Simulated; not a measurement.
# SrTl: checking dH/dP = V

All numbers below come from DFT PBE, scalar-relativistic, plane waves, PAW. Run with 420 eV cutoff, 10×10×10 k-mesh, Gaussian smearing of 0.10 eV, no spin polarisation.

Starting point, cell and atoms relaxed:

```yaml
crystal:
  lattice:
    - [4.11189, 0.00000, 0.00000]
    - [0.00000, 4.11189, 0.00000]
    - [0.00000, 0.00000, 4.11189]
  atoms:
    - { symbol: Sr, position: [0.00000, 0.00000, 0.00000] }
    - { symbol: Tl, position: [0.50000, 0.50000, 0.50000] }
```

Cell and atoms were relaxed at each target pressure within the start's symmetry (Pm-3m), at zero temperature; other phases can be more stable under pressure. H = E + PV with P the target; E is the free energy at the smearing used, whose derivative the pressure is, per atom and counted from zero pressure. The mesh named is that at zero pressure; some other pressures ran on another.

Spin–orbit coupling is left out, which can shift energies with elements as heavy as these.

```
P (GPa) V (Å³/atom) E − E0 (meV) H − H0 (meV)
      0       34.761           0.0           0.0
      2       32.520          13.6         419.6
      5       30.247          61.8        1005.8
     10       27.595         183.5        1905.9
     20       24.535         461.1        3523.8
     40       21.220        1059.5        6357.4
```

Q: Thermodynamics gives dH/dP = V along a relaxed path. Integrate V over P by the trapezoid rule and compare with the computed enthalpies.

A: With 1 eV/Å³ = 160.22 GPa, each step adds the mean volume times ΔP / 160.22:
| P (GPa) | ∫V dP (meV) | H − H0 (meV) | difference (meV) |
| --- | --- | --- | --- |
| 2 | 419.9 | 419.6 | 0.4 |
| 5 | 1007.6 | 1005.8 | 1.8 |
| 10 | 1910.1 | 1905.9 | 4.2 |
| 20 | 3537.0 | 3523.8 | 13.2 |
| 40 | 6392.8 | 6357.4 | 35.4 |

V(P) curves upward, so the trapezoid rule runs high; integrating a smooth curve through the same points puts that excess at about 36.6 meV at 40 GPa, against the 35.4 meV found.

Q: At 40 GPa, how much of the enthalpy change is stored energy and how much is the PV term?

A: E rises by 1060 meV/atom and PV is 40 × 21.220 / 160.22 = 5298 meV/atom, so PV makes 83 % of ΔH. So between rival structures at high pressure a small difference in volume can outweigh the difference in energy: 1 % of this volume is worth 53.0 meV/atom at this pressure.

Q: What bulk modulus do the lowest pressures give?

A: From the pressures that the runs reached, -2.00 GPa (38.474 Å³) and 2.03 GPa (32.520 Å³), B = −ΔP/Δln V = 4.03 / 0.1681 = 24 GPa, a mean over that range.

Run times: 7 of the runs behind this (inputs of 2 atoms) needed 12 to 37 s of wall time each (median 21 s), on one thread of Intel Xeon at 2.5 GHz (Skylake/Cascade Lake), where recorded. Among them: PBE cell relaxation, 37 s. Launch command of the longest: `dft run input.yaml --threads 1 --pin off --max-ram 2560MiB --backend cpu --events-out ev --progress --plain --runs-dir out`. Some hosts were shared, and the program was a development build.
